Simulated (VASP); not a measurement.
# Eu2O3 (P-3m1) in VASP: settings compared, part 3 of 3

VASP 6.6.1. The steps go on from the part before.

## Step 6: Single point, PBE, collinear spin, ferromagnetic start

Contents of INCAR:

```
  PREC = Accurate
  ENCUT = 520
  EDIFF = 1E-6
  ISMEAR = 0
  SIGMA = 0.014
  LREAL = F
  LASPH = T
  NELM = 150
  ALGO = Normal
  ISIF = 2
  LWAVE = F
  LCHARG = F
  ISPIN = 2
  MAGMOM = 7 7 0 0 0
  LORBIT = 11
  LMAXMIX = 6
  GGA = PE
```

Contents of KPOINTS:

```
Automatic mesh
0
Gamma
  8 8 5
```

Contents of POSCAR:

```
Eu2O3
1.0
    3.7882997899      0.0000000000      0.0000000000
   -1.8941498949      3.2807638552      0.0000000000
    0.0000000000      0.0000000000      5.8208371100
Eu O
2 3
Direct
    0.3333333333      0.6666666667      0.2424440900
    0.6666666667      0.3333333333      0.7575559100
    0.3333333333      0.6666666667      0.6511035700
    0.6666666667      0.3333333333      0.3488964300
    0.0000000000      0.0000000000      0.0000000000
```

Potentials or basis: VASP PAW PBE potentials, release 64 (Eu, O).

On the command line:

```bash
$ cat potpaw_PBE.64/Eu/POTCAR potpaw_PBE.64/O/POTCAR > POTCAR
$ mpirun -np 1 vasp_std > vasp.out
```

OUTCAR:

```text
PREC = Accurate
   ENCUT = 520
   EDIFF = 1E-6
   ISMEAR = 0
   LREAL = F
   LASPH = T
   NELM = 150
   ISIF = 2
   ISPIN = 2
   LORBIT = 11
   GGA = PE

 ion  position               nearest neighbor table
   1  0.333  0.667  0.242-   4 2.27   4 2.27   4 2.27   3 2.38   5 2.60   5 2.60   5 2.60
   2  0.667  0.333  0.758-   3 2.27   3 2.27   3 2.27   4 2.38   5 2.60   5 2.60   5 2.60
   3  0.333  0.667  0.651-   2 2.27   2 2.27   2 2.27   1 2.38
   4  0.667  0.333  0.349-   1 2.27   1 2.27   1 2.27   2 2.38
   5  0.000  0.000  0.000-   1 2.60   2 2.60   1 2.60   2 2.60   2 2.60   1 2.60

  LATTYP: Found a hexagonal cell.
 ALAT       =     3.7882997899
 C/A-ratio  =     1.5365302201

  Lattice vectors:

 A1 = (   3.7882997899,   0.0000000000,   0.0000000000)
 A2 = (  -1.8941498949,   3.2807638552,   0.0000000000)
 A3 = (   0.0000000000,   0.0000000000,   5.8208371100)

Analysis of symmetry for initial positions (statically):
=====================================================================
 Subroutine PRICEL returns:
 Original cell was already a primitive cell.

 Routine SETGRP: Setting up the symmetry group for a
 hexagonal supercell.

 Subroutine GETGRP returns: Found 12 space group operations
 (whereof 12 operations were pure point group operations)
 out of a pool of 24 trial point group operations.

The static configuration has the point symmetry D_3d.

Analysis of symmetry for dynamics (positions and initial velocities):
=====================================================================
 Subroutine PRICEL returns:
 Original cell was already a primitive cell.

 Routine SETGRP: Setting up the symmetry group for a
 hexagonal supercell.

 Subroutine GETGRP returns: Found 12 space group operations
 (whereof 12 operations were pure point group operations)
[... 175 lines left out ...]
 fundamental gap:      0.0054618772
 Fermi energy:         2.7749301401

 spin component 1

 k-point     1 :       0.0000    0.0000    0.0000
  band No.  band energies     occupation
      1     -37.7225      1.00000
      2     -37.6300      1.00000
      3     -17.4323      1.00000
      4     -16.0982      1.00000
      5     -16.0982      1.00000
      6     -15.9554      1.00000
[... 973 lines left out ...]
     37       8.2193      0.00000
     38       8.9677      0.00000

 [... further k-points ...]

 spin component 2

 k-point     1 :       0.0000    0.0000    0.0000
  band No.  band energies     occupation
      1     -34.9596      1.00000
      2     -34.8379      1.00000
      3     -16.2789      1.00000
      4     -14.2613      1.00000
      5     -14.1331      1.00000
      6     -14.1331      1.00000
[... 973 lines left out ...]
     37       8.9863      0.00000
     38       9.7399      0.00000

 [... further k-points ...]

------------------------ aborting loop because EDIFF is reached ----------------------------------------

  FORCE on cell =-STRESS in cart. coord.  units (eV):
  Direction    XX          YY          ZZ          XY          YZ          ZX
  --------------------------------------------------------------------------------------
  -------------------------------------------------------------------------------------
  Total        0.5502264      0.5502264      1.0280985      0.0000000      0.0000000     -0.0000000
  in kB       12.1856097     12.1856097     22.7688216      0.0000000      0.0000000     -0.0000000
  external PRESSURE =      15.7133470 kB  Pullay stress =       0.0000000 kB

 VOLUME and BASIS-vectors are now :
 -----------------------------------------------------------------------------
  energy-cutoff  :      520.00
  volume of cell :       72.34
      direct lattice vectors                 reciprocal lattice vectors
     3.788299790  0.000000000  0.000000000     0.263970661  0.152403532  0.000000000
    -1.894149895  3.280763855  0.000000000     0.000000000  0.304807064  0.000000000
     0.000000000  0.000000000  5.820837110     0.000000000  0.000000000  0.171796596

 POSITION                                       TOTAL-FORCE (eV/Angst)
 -----------------------------------------------------------------------------------
     -0.00000      2.18718      1.41123        -0.000000      0.000000      0.084051
      1.89415      1.09359      4.40961        -0.000000     -0.000000     -0.084051
     -0.00000      2.18718      3.78997        -0.000000      0.000000     -0.016240
      1.89415      1.09359      2.03087         0.000000      0.000000      0.016240
      0.00000      0.00000      0.00000        -0.000000      0.000000      0.000000
 -----------------------------------------------------------------------------------
    total drift:                                0.000000     -0.000000      0.000000

  FREE ENERGIE OF THE ION-ELECTRON SYSTEM (eV)
  ---------------------------------------------------
  free  energy   TOTEN  =       -52.1345225891 eV

  energy  without entropy=      -52.1335610685  energy(sigma->0) =      -52.13404183

 total charge

# of ion       s       p       d       f       tot
--------------------------------------------------
    1        2.044   5.758   0.547   6.270  14.618
    2        2.044   5.758   0.547   6.270  14.618
    3        1.569   3.464   0.000   0.000   5.032
    4        1.569   3.464   0.000   0.000   5.032
    5        1.560   3.376   0.000   0.000   4.936
--------------------------------------------------
tot          8.784  21.819   1.095  12.539  44.237

 magnetization (x)

# of ion       s       p       d       f       tot
--------------------------------------------------
    1       -0.010  -0.104   0.072   6.093   6.050
    2       -0.010  -0.104   0.072   6.093   6.050
    3       -0.005  -0.135   0.000   0.000  -0.139
    4       -0.005  -0.135   0.000   0.000  -0.139
    5       -0.004  -0.185   0.000   0.000  -0.189
--------------------------------------------------
tot         -0.034  -0.663   0.144  12.186  11.633
```

OSZICAR:

```text
N       E                     dE             d eps       ncg     rms          rms(c)
DAV:   1     0.443065153390E+03    0.44307E+03   -0.19113E+04  9038   0.604E+03
[... 38 lines left out ...]
DAV:  40    -0.521350170602E+02    0.20678E-03   -0.13082E-04  9694   0.145E-01    0.760E+00
DAV:  41    -0.521347393854E+02    0.27767E-03   -0.32981E-04 10190   0.212E-01    0.479E+00
DAV:  42    -0.521345552528E+02    0.18413E-03   -0.34221E-04 10762   0.197E-01    0.277E+00
DAV:  43    -0.521345151472E+02    0.40106E-04   -0.20452E-04 11202   0.134E-01    0.123E+00
DAV:  44    -0.521345178755E+02   -0.27283E-05   -0.11532E-04 11752   0.818E-02    0.430E-01
DAV:  45    -0.521345220469E+02   -0.41714E-05   -0.36411E-05 10066   0.371E-02    0.188E-01
DAV:  46    -0.521345225891E+02   -0.54220E-06   -0.49909E-06  6836   0.174E-02
   1 F= -.52134523E+02 E0= -.52134042E+02  d E =-.961521E-03  mag=    12.0000
```

stdout:

```text
POSCAR found type information on POSCAR EuO
 POSCAR found :  2 types and       5 ions
 scaLAPACK will be used
 LDA part: xc-table for (Slater+PW92), standard interpolation
 POSCAR, INCAR and KPOINTS ok, starting setup
 FFT: planning ... GRIDC
 FFT: planning ... GRID_SOFT
 FFT: planning ... GRID
 WAVECAR not read
 entering main loop
```

It took 7 min on 1 thread of Intel Xeon 6975P-C (Granite Rapids), shared host; peak memory 0.36 GiB.

What came out:

```yaml
Free_energy: -52.1345 eV
Pressure: 1.6 GPa
Largest_force: 0.084 eV/Å
Band_gap_on_the_k_mesh: none (metal or under the smearing width)
Net_moment: 12.00 μB per cell
Site_moments: Eu +6.05; O -0.14, -0.19 μB
Valence_electrons_inside_the_program's_atomic_spheres: Eu 14.62; O 5.03, 4.94
```

Forces on the atoms (eV/Å):
```
Eu   0.000  0.000  0.084
Eu   0.000  0.000 -0.084
O    0.000  0.000 -0.016
O    0.000  0.000  0.016
O    0.000  0.000  0.000
```

Stress tensor (GPa, compression positive):
```
1.22 0.00 0.00
0.00 1.22 0.00
0.00 0.00 2.28
```

Caveat: spin-orbit coupling is left out, which moves the levels of the heavy elements; without U or exact exchange the f levels are misplaced, which can close gaps and shift moments and volumes. The state reached can hang on the start; a lower one may exist.

## Step 7: The reference run

An earlier run on the cell as given: functional PBE; potentials or basis VASP PAW PBE potentials, release 64 (Eu, O); cutoff 520 eV; k mesh 8 × 8 × 5; occupations fermi-dirac, width 0.05 eV; collinear spin, ferromagnetic start; starting moments [7.0, 7.0, 0.0, 0.0, 0.0] μB.

* Pressure: 1.6 GPa
* Largest force: 0.096 eV/Å
* Band gap on the k mesh: none (metal or under the smearing width)
* Net moment: 12.00 μB per cell
* Site moments: Eu +6.05; O -0.14, -0.19 μB
* Valence electrons inside the program's atomic spheres: Eu 14.62; O 5.03, 4.94

## Step 8: Overview

| task | level | cell | k mesh | cutoff (eV) | smearing | gap on the mesh (eV) | pressure (GPa) | moment (μB) | relaxed volume (Å³/atom) | largest force (eV/Å) |
| --- | --- | --- | --- | --- | --- | --- | --- | --- | --- | --- |
| single point | PBE | as given | 8 × 8 × 5 | 520 | gaussian 0.012 eV | none | 2.0 | 12.00 | - | 0.08 |
| single point | PBE | as given | 8 × 8 × 5 | 520 | gaussian 0.014 eV | none | 1.6 | 12.00 | - | 0.08 |
| relaxation of cell and atoms | PBE+D3 | relaxed | 6 × 6 × 4 | 600 | fermi-dirac 0.05 eV | none | 0.0 | 12.00 | 14.40 | - |
| relaxation of cell and atoms | PBE+D3(BJ) | relaxed | 6 × 6 × 4 | 600 | fermi-dirac 0.05 eV | none | 0.0 | 12.00 | 14.37 | 0.01 |
| single point | PBE | as given | 8 × 8 × 5 | 520 | fermi-dirac 0.05 eV | none | 1.6 | 12.00 | - | 0.10 |

Alike in all rows: potentials or basis VASP PAW PBE potentials, release 64 (Eu, O); spin collinear, ferromagnetic start.

Every run on the cell as given and a fine mesh finds a metal.

Caveats: spin-orbit coupling is left out, which moves the levels of the heavy elements; without U or exact exchange the f levels are misplaced, which can close gaps and shift moments and volumes; pairwise dispersion overbinds metals, which lowers pressure and volume (some runs).

Absolute energies hang on the potentials; compare differences alone.
